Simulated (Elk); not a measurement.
## RbCl in Elk: the effect of functional

The system is RbCl.

```
Rb Cl
1.0
     0.00000    3.27400    3.27400
     3.27400    0.00000    3.27400
     3.27400    3.27400    0.00000
Rb Cl
1 1
Direct
  0.00000 0.00000 0.00000
  0.50000 0.50000 0.50000
```

Alike in all runs:

```yaml
Program: Elk 11.2.3 (patched build)
Task: band structure
Potentials_or_basis: APW+lo
rgkmax: 8
k_mesh: 7 × 7 × 7
Occupations: fermi-dirac, width 0.05 eV
Spin: no spin polarisation
```

| functional | gap on the mesh (eV) |
| --- | --- |
| PBEsol | 4.91 |
| LDA | 4.60 |
| TB-mBJ | ? |

Problem. What does the run with functional TB-mBJ give?

Solution. gap on the mesh 8.04 eV.

Caveats: this is a model potential without an energy functional, so only levels have meaning (some runs).

Timing: 3 timed runs behind this (inputs of 2 atoms) took 8.2 to 28 s of wall time each, on 4 threads of Arm Neoverse V1. The hosts were shared with other jobs, which can slow a run.
